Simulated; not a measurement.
**Two states of LiMn$_{2}$O$_{4}$**

```yaml
crystal:
  lattice:
    - [0.00000, 4.15252, 4.15252]
    - [4.15252, 0.00000, 4.15252]
    - [4.15252, 4.15252, 0.00000]
  atoms:
    - { symbol: Li, position: [0.12500, 0.12500, 0.12500] }
    - { symbol: Li, position: [0.87500, 0.87500, 0.87500] }
    - { symbol: Mn, position: [0.50000, 0.50000, 0.50000] }
    - { symbol: Mn, position: [0.00000, 0.50000, 0.50000] }
    - { symbol: Mn, position: [0.50000, 0.50000, 0.00000] }
    - { symbol: Mn, position: [0.50000, 0.00000, 0.50000] }
    - { symbol: O, position: [0.26122, 0.26122, 0.26122] }
    - { symbol: O, position: [0.28366, 0.73878, 0.73878] }
    - { symbol: O, position: [0.26122, 0.26122, 0.71634] }
    - { symbol: O, position: [0.73878, 0.28366, 0.73878] }
    - { symbol: O, position: [0.71634, 0.26122, 0.26122] }
    - { symbol: O, position: [0.73878, 0.73878, 0.73878] }
    - { symbol: O, position: [0.26122, 0.71634, 0.26122] }
    - { symbol: O, position: [0.73878, 0.73878, 0.28366] }
```

The numbers come from plane-wave PAW DFT: PBE, 420 eV, 5×5×5 Γ-centred k points, fermi-dirac occupations (width 0.0962 eV). Nothing was relaxed.

State A: Mn3 up, Mn4 up, Mn5 up, Mn6 up (collinear spin). State B: Mn3 down, Mn4 up, Mn5 up, Mn6 up (collinear spin).

Q: Which state is lower, and how do they differ?

A: State A is lower by 4.7 meV an atom at zero smearing; in free energy at this smearing B lies +3.4 meV an atom from A. So small a gap isn't resolved on this mesh where a state is a metal.

| state | free energy (meV/atom) | largest moment in a small sphere (μB) | net moment (μB/cell) | gap on mesh (eV) | pressure (GPa) | largest force (eV/Å) |
| --- | --- | --- | --- | --- | --- | --- |
| A | 0.0 | 2.20 | 10.11 | metal | -11.7 | 1.09 |
| B | 3.4 | 2.87 | 4.38 | metal | -9.5 | 1.03 |

Origin: a database entry at a rescaled volume. Caveats: semilocal functionals often miss the gap of such magnets; atoms or cell far from equilibrium.

Of two timed runs behind this (inputs of 14 atoms), the shorter needed 2 min of wall time and the longer 5.1 min, on 2 threads (processor not recorded). Launch command: `dft run input.yaml --threads 2 --pin off --max-ram 5120MiB --backend cpu --events-out ev --progress --plain --runs-dir out`. The program was a development build.
